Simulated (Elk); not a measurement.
**Momentum density of GaSb (F-43m)**

```xyz
2
Lattice="0.0000 3.0590 3.0590 3.0590 0.0000 3.0590 3.0590 3.0590 0.0000" Properties=species:S:1:pos:R:3 pbc="T T T"
Ga    0.0000    0.0000    0.0000
Sb    4.5885    4.5885    4.5885
```

Computed, not measured; unless marked otherwise by LDA, all-electron APW+lo in Elk 11.2.3 with local patches, scalar-relativistic. k mesh 8×8×8, Fermi-Dirac smearing of 0.027 eV, RKmax 7.5. Cell and positions are as listed in the database, not relaxed.

The momentum density of the 28 electrons in bands (cores left out) is summed up to 8 bohr⁻¹ and integrated over planes: J(p) = ∬ ρ(p) d²p⊥, in electrons a cell per bohr⁻¹, impulse approximation, no correlation correction.

**Question.** What are the directional profiles (Cartesian directions)?

**Answer.** 

```csv
p (bohr⁻¹),J[100],J[110],J[111]
0.00,9.166,9.121,9.129
0.25,8.844,8.707,8.680
0.50,7.247,7.190,7.399
0.75,4.989,5.296,5.105
1.00,3.665,3.578,3.573
1.25,3.259,3.252,3.238
1.50,3.004,3.009,3.021
1.75,2.728,2.715,2.745
2.00,2.415,2.417,2.411
2.25,2.095,2.106,2.069
2.50,1.783,1.769,1.765
2.75,1.497,1.497,1.502
3.00,1.242,1.251,1.258
3.25,1.023,1.017,1.030
3.50,0.841,0.840,0.836
3.75,0.686,0.689,0.678
4.00,0.555,0.553,0.552
```

**Question.** How many electrons have |p| along the first direction under 4 bohr⁻¹?

**Answer.** Twice the area under J[100] is 25.09 (the cutoff trims the planes, and the coarse grid in p adds an error of a per cent or so) of 28; the rest lies at higher momentum, in the tails that orthogonality to the cores and any tightly bound shells give, or beyond the cutoff.

Keep in mind: the listed cell is idealised, measured hot or off later refinements; this read-out of Elk was held against a second program or published values on a few crystals only; momentum cutoff trims the tails of tight shells; anisotropy of a metal carries mesh noise.

The Elk run behind this (2 atoms in its input, one SCF iteration) took 3.1 min on one thread of Arm Neoverse N1. Command: `OMP_NUM_THREADS=1 elk`. The host was shared with other jobs.
